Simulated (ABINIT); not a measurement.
# TiNi (Pm-3m) in ABINIT: notebook, part 3 of 3

ABINIT 10.8.3 (patched build). The steps go on from the part before.

### Step 5. Single point, PBEsol, collinear spin, ferromagnetic start

Contents of run.abi:

```
# Pseudopotentials
pp_dirpath "./"
pseudos "Ni.GGA_PBE-JTH.xml, Ti.GGA_PBE-JTH.xml"

# Structure
acell 5.646626628 5.646626628 5.646626628
rprim
     1.0000000000     0.0000000000     0.0000000000
     0.0000000000     1.0000000000     0.0000000000
     0.0000000000     0.0000000000     1.0000000000
ntypat 2
znucl 28 22
natom 2
typat 1 2
xcart
     0.0000000000     0.0000000000     0.0000000000
     2.8233133140     2.8233133140     2.8233133140

# Plane-wave basis
ecut 41.0
pawecutdg 63.0

# k points
kptopt 1
ngkpt 4 4 4
nshiftk 1
shiftk 0.0 0.0 0.0

# Exchange and correlation
ixc -116133

# Bands and occupations
nband 20
occopt 3
tsmear 0.05 eV

# Spin
nsppol 2
spinat
     0.0000000000     0.0000000000     1.0000000000
     0.0000000000     0.0000000000     1.0000000000

# SCF cycle
nstep 100
tolvrs 1.0e-9

# Output
iomode 3
prtwf 0
prtden 0
prteig 0
prtebands 0
prtvol 2
```

Potentials or basis: JTH PAW PBE v2.0.

The run is started by

```
abinit run.abi > log 2>&1
```

run.abo:

```text
.Version 10.8.3 of ABINIT
 Symmetries : space group Pm -3 m (#221); Bravais cP (primitive cubic)
================================================================================
 Values of the parameters that define the memory need of the present run
     intxc =       0    ionmov =       0      iscf =      17    lmnmax =      18
     lnmax =       6     mgfft =      36  mpssoang =       3    mqgrid =    3001
     natom =       2  nloc_mem =       2    nspden =       2   nspinor =       1
    nsppol =       2      nsym =      48    n1xccc =       1    ntypat =       2
    occopt =       3   xclevel =       2
       mpw =        2284          nfft =       46656          nkpt =          10
 PAW method is used; the additional fine FFT grid is defined by:
   mgfftf=        45    nfftf =     91125
================================================================================
================================================================================

--------------------------------------------------------------------------------
------------- Echo of variables that govern the present computation ------------
--------------------------------------------------------------------------------
 -outvars: echo values of preprocessed input variables --------
            acell      5.6466266280E+00  5.6466266280E+00  5.6466266280E+00 Bohr
              amu      5.86900000E+01  4.78800000E+01
             ecut      4.10000000E+01 Hartree
              ixc     -116133
         kptrlatt        4    0    0      0    4    0      0    0    4
          kptrlen      2.25865065E+01
            natom           2
            nband          20
            ngfft          36      36      36
          ngfftdg          45      45      45
             nkpt          10
           nspden           2
           nsppol           2
            nstep         100
             nsym          48
           ntypat           2
           occopt           3
        pawecutdg      6.30000000E+01 Hartree
         pawxcdev           0
           prtden           0
        prtebands           0
           prteig           0
           prtvol           2
            prtwf           0
          spgroup         221
           spinat      0.0000000000E+00  0.0000000000E+00  1.0000000000E+00
                       0.0000000000E+00  0.0000000000E+00  1.0000000000E+00
           tolvrs      1.00000000E-09
           tsmear      1.83746611E-03 Hartree
            typat      1  2
           useylm           1
           xangst      0.0000000000E+00  0.0000000000E+00  0.0000000000E+00
                       1.4940330640E+00  1.4940330640E+00  1.4940330640E+00
            xcart      0.0000000000E+00  0.0000000000E+00  0.0000000000E+00
                       2.8233133140E+00  2.8233133140E+00  2.8233133140E+00
             xred      0.0000000000E+00  0.0000000000E+00  0.0000000000E+00
                       5.0000000000E-01  5.0000000000E-01  5.0000000000E-01
            znucl       28.00000   22.00000

================================================================================

 chkinp: Checking input parameters for consistency.

================================================================================
== DATASET  1 ==================================================================

--- !DatasetInfo
iteration_state: {dtset: 1, }
dimensions: {natom: 2, nkpt: 10, mband: 20, nsppol: 2, nspinor: 1, nspden: 2, mpw: 2284, }
cutoff_energies: {ecut:  41.0, pawecutdg:  63.0, }
electrons: {nelect:   3.00000000E+01, charge:   0.00000000E+00, occopt:   3.00000000E+00, tsmear:   1.83746611E-03, }
meta: {optdriver: 0, ionmov: 0, optcell: 0, iscf: 17, paral_kgb: 0, }
[... 330 lines left out ...]
   0.42143    0.42143    0.45708    0.55781
      occupation numbers for kpt#   2
   1.00000    1.00000    1.00000    1.00000    1.00000    1.00000    1.00000    1.00000
   1.00000    1.00000    1.00000    1.00000    1.00000    1.00000    0.95488    0.00105
   0.00000    0.00000    0.00000    0.00000
 kpt#   3, nband= 20, wtk=  0.04688, kpt=  0.5000  0.0000  0.0000 (reduced coord)
[... 48 lines left out ...]
  -3.42655   -1.97664   -1.97664   -1.97636   -1.72039   -0.85793   -0.85793   -0.85231
   0.23152    0.24350    0.26214    0.26214    0.32096    0.32213    0.32213    0.33812
   0.43124    0.48199    0.54445    0.54445
      occupation numbers for kpt#   9
   1.00000    1.00000    1.00000    1.00000    1.00000    1.00000    1.00000    1.00000
   1.00000    1.00000    1.00000    1.00000    1.00000    1.00000    1.00000    1.00000
   0.00000    0.00000    0.00000    0.00000
 kpt#  10, nband= 20, wtk=  0.01563, kpt=  0.5000  0.5000  0.5000 (reduced coord)
  -3.42653   -1.97661   -1.97661   -1.97661   -1.71983   -0.85738   -0.85738   -0.85738
   0.26271    0.26271    0.26271    0.28601    0.28601    0.28601    0.32143    0.32143
   0.48336    0.48336    0.58984    0.65947
      occupation numbers for kpt#  10
   1.00000    1.00000    1.00000    1.00000    1.00000    1.00000    1.00000    1.00000
   1.00000    1.00000    1.00000    1.00000    1.00000    1.00000    1.00000    1.00000
   0.00000    0.00000    0.00000    0.00000
 Total charge density [el/Bohr^3]
)     Maximum=    3.3367E+00  at reduced coord.    0.0000    0.0000    0.9556
)Next maximum=    3.3367E+00  at reduced coord.    0.0000    0.0000    0.0444
)     Minimum=    2.5944E-02  at reduced coord.    0.4889    0.4889    0.0000
)Next minimum=    2.5944E-02  at reduced coord.    0.5111    0.4889    0.0000
   Integrated=    3.0000E+01
 Spin up density      [el/Bohr^3]
)     Maximum=    1.6684E+00  at reduced coord.    0.0000    0.0000    0.9556
)Next maximum=    1.6684E+00  at reduced coord.    0.0000    0.0000    0.0444
)     Minimum=    1.2972E-02  at reduced coord.    0.4889    0.4889    0.0000
)Next minimum=    1.2972E-02  at reduced coord.    0.5111    0.4889    0.0000
   Integrated=    1.5000E+01
 Spin down density    [el/Bohr^3]
)     Maximum=    1.6684E+00  at reduced coord.    0.0000    0.0000    0.9556
)Next maximum=    1.6684E+00  at reduced coord.    0.0000    0.0000    0.0444
)     Minimum=    1.2972E-02  at reduced coord.    0.4889    0.4889    0.0000
)Next minimum=    1.2972E-02  at reduced coord.    0.5111    0.4889    0.0000
   Integrated=    1.5000E+01
 Magnetization (spin up - spin down) [el/Bohr^3]
)     Maximum=    1.7664E-08  at reduced coord.    0.9111    0.9111    0.9111
)Next maximum=    1.7664E-08  at reduced coord.    0.0889    0.9111    0.9111
)     Minimum=   -2.3949E-08  at reduced coord.    0.4889    0.4889    0.4889
)Next minimum=   -2.3949E-08  at reduced coord.    0.5111    0.4889    0.4889
   Integrated=   -7.4640E-08
 Relative magnetization (=zeta, between -1 and 1)
)     Maximum=    1.4380E-08  at reduced coord.    0.8667    0.8667    0.8889
)Next maximum=    1.4380E-08  at reduced coord.    0.1333    0.8667    0.8889
)     Minimum=   -8.5802E-08  at reduced coord.    0.4889    0.4889    0.0667
)Next minimum=   -8.5802E-08  at reduced coord.    0.5111    0.4889    0.0667

--- !EnergyTerms
iteration_state     : {dtset: 1, }
comment             : Components of total free energy in Hartree
kinetic             :  3.66572445702262E+01
hartree             :  5.70898819821495E+01
xc                  : -9.83379768015786E+00
Ewald energy        : -1.48255911870170E+02
psp_core            :  7.91290445658547E+00
local_psp           : -1.66961149917928E+02
PAW spherical_terms : -6.00076295096153E+00
internal            : -2.29391591410256E+02
'-kT*entropy'       : -8.70482676970692E-04
total_energy        : -2.29392461892933E+02
total_energy_eV     : -6.24208688248508E+03
...

--- !EnergyTermsDC
iteration_state     : {dtset: 1, }
comment             : '"Double-counting" decomposition of free energy'
band_energy         : -2.34657600800576E+01
Ewald energy        : -1.48255911870170E+02
psp_core            :  7.91290445658547E+00
xc_dc               : -5.46548866606434E+01
PAW spherical_terms : -1.09279361700918E+01
internal            : -2.29391590324377E+02
'-kT*entropy'       : -8.70482676970692E-04
total_energy_dc     : -2.29392460807054E+02
total_energy_dc_eV  : -6.24208685293682E+03
...

--- !EnergyTermsWithPAWCore
iteration_state     : {dtset: 1, }
comment             : 'Components of total free energy, including PAW core contributions'
Total energy        : -2.37241430285898E+03
Total energy DC     : -2.37241430177310E+03
Total energy (eV)   : -6.45566819305853E+04
Total energy DC (eV): -6.45566819010371E+04
...

 Cartesian components of stress tensor (hartree/bohr^3)
  sigma(1 1)=  1.23142072E-04  sigma(3 2)=  0.00000000E+00
  sigma(2 2)=  1.23142072E-04  sigma(3 1)=  0.00000000E+00
  sigma(3 3)=  1.23142072E-04  sigma(2 1)=  0.00000000E+00

-Cartesian components of stress tensor (GPa)         [Pressure= -3.6230E+00 GPa]
- sigma(1 1)=  3.62296483E+00  sigma(3 2)=  0.00000000E+00
- sigma(2 2)=  3.62296483E+00  sigma(3 1)=  0.00000000E+00
- sigma(3 3)=  3.62296483E+00  sigma(2 1)=  0.00000000E+00

== END DATASET(S) ==============================================================
================================================================================

 -outvars: echo values of variables after computation  --------
            acell      5.6466266280E+00  5.6466266280E+00  5.6466266280E+00 Bohr
           etotal     -2.2939246081E+02
            fcart     -0.0000000000E+00 -0.0000000000E+00 -0.0000000000E+00
                      -0.0000000000E+00 -0.0000000000E+00 -0.0000000000E+00
           strten      1.2314207151E-04  1.2314207151E-04  1.2314207151E-04
                       0.0000000000E+00  0.0000000000E+00  0.0000000000E+00
           xangst      0.0000000000E+00  0.0000000000E+00  0.0000000000E+00
                       1.4940330640E+00  1.4940330640E+00  1.4940330640E+00
             xred      0.0000000000E+00  0.0000000000E+00  0.0000000000E+00
                       5.0000000000E-01  5.0000000000E-01  5.0000000000E-01
 Calculation completed.
```

Hardware: 1 thread of Intel Xeon Platinum 8488C (Sapphire Rapids), shared host.

Results:

* Free energy: -6242.0869 eV
* Pressure: -3.6 GPa
* Band gap on the k mesh: none (metal or under the smearing width)
* Net moment: 0.00 μB per cell
* Valence electrons inside the program's atomic spheres: Ni 15.89; Ti 10.19

Levels at points of the mesh, in eV from the Fermi level:
Spin up:
```tsv
k point	band 13	band 14	band 15	band 16	band 17	band 18
(0.00, 0.00, 0.00)	-2.11	-2.11	0.34	0.34	2.51	2.51
(0.50, 0.00, 0.00)	-2.22	-1.80	-0.89	-0.73	0.51	0.51
(0.50, 0.50, 0.00)	-1.38	-0.85	0.30	0.30	0.81	2.21
(0.50, 0.50, 0.50)	-2.32	-2.32	-1.36	-1.36	3.05	3.05
```
Spin down:
```csv
k point,band 13,band 14,band 15,band 16,band 17,band 18
"(0.00, 0.00, 0.00)",-2.11,-2.11,0.34,0.34,2.51,2.51
"(0.50, 0.00, 0.00)",-2.22,-1.80,-0.89,-0.73,0.51,0.51
"(0.50, 0.50, 0.00)",-1.38,-0.85,0.30,0.30,0.81,2.21
"(0.50, 0.50, 0.50)",-2.32,-2.32,-1.36,-1.36,3.05,3.05
```

Caveat: the k mesh is coarse (spacing up to 0.53 Å⁻¹), so the values aren't converged; small starting moments can end in a higher magnetic state in this program; the PAW data sets were made with another functional, which shifts forces and pressure a little.

### Step 6. The runs side by side

| level | potentials or basis | k mesh | cutoff (eV) | fine-grid cutoff | mesh quality | gap on the mesh (eV) | pressure (GPa) | moment (μB) |
| --- | --- | --- | --- | --- | --- | --- | --- | --- |
| LDA | JTH PAW LDA v2.0 | 7 × 7 × 7 | 816 | 1414.99 eV | not flagged | none | - | 0.00 |
| PBEsol | JTH PAW PBE v2.0 | 7 × 7 × 7 | 1116 | 1714.32 eV | not flagged | none | -2.8 | 0.00 |
| PBEsol | JTH PAW PBE v2.0 | 5 × 5 × 5 | 1116 | 1714.32 eV | coarse | none | -1.8 | 0.00 |
| PBEsol | JTH PAW PBE v2.0 | 4 × 4 × 4 | 1116 | 1714.32 eV | coarse | none | -3.6 | 0.00 |

Alike in all rows: task single point; spin collinear, ferromagnetic start; cell as given; smearing fermi-dirac 0.05 eV.

Caveats: some runs use coarse meshes; small starting moments can end in a higher magnetic state in this program; the PAW data sets were made with another functional, which shifts forces and pressure a little (some runs).

Total energies depend on the potentials used, so only differences within one code and one set of settings carry meaning.
